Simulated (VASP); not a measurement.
# NiS: single point with PBE+U

Crystal: NiS.

```
Ni S
1.0
     3.42500    0.00000    0.00000
    -1.71250    2.96614    0.00000
     0.00000    0.00000    5.34000
Ni S
2 2
Direct
  0.00000 0.00000 0.00000
  0.00000 0.00000 0.50000
  0.33333 0.66667 0.25000
  0.66667 0.33333 0.75000
```

```
Program             : VASP 6.6.1
Task                : single point
Functional          : PBE
Potentials or basis : VASP PAW PBE potentials, release 64 (Ni, S)
Cutoff              : 520 eV
k mesh              : 6 × 6 × 4
Occupations         : gaussian, width 0.05 eV
Spin                : no spin polarisation
Hubbard terms       : Ni d U = 4 eV
```

```yaml
Pressure: -5.4 GPa
Band_gap_on_the_k_mesh: none (metal or under the smearing width)
```

Stress tensor (GPa, compression positive):
```
-4.44  0.00  0.00
 0.00 -4.44  0.00
 0.00  0.00 -7.18
```

Levels at points of the mesh, in eV from the Fermi level:
```
           k point  band 14  band 15  band 16  band 17  band 18  band 19
(0.00, 0.00, 0.00)    -1.33    -1.14    -0.76     1.53     1.53     4.05
(0.50, 0.00, 0.00)    -1.92    -1.81    -0.75     0.51     1.64     4.89
(0.00, 0.00, 0.50)    -2.00     0.64     0.64     0.64     0.64     5.56
(0.50, 0.00, 0.50)    -2.16    -0.27    -0.27     0.43     0.43     3.88
```

Eigenvalues of the final occupation matrices:
```csv
site,spin,trace,eigenvalues
site 1 d,1,4.30,0.75 0.75 0.93 0.93 0.94
site 1 d,2,4.30,0.75 0.75 0.93 0.93 0.94
site 2 d,1,4.30,0.75 0.75 0.93 0.93 0.94
site 2 d,2,4.30,0.75 0.75 0.93 0.93 0.94
```

Wall time 43 s on 1 thread of AMD EPYC 7R43 64-Core Processor (Zen 3), on a shared host, peak memory 0.14 GiB.

Caveat: the run has no spin polarisation; U without spin polarisation on a metal has little footing. Spin polarisation is off, so any magnetic state and its effect on volume and gap are missing.
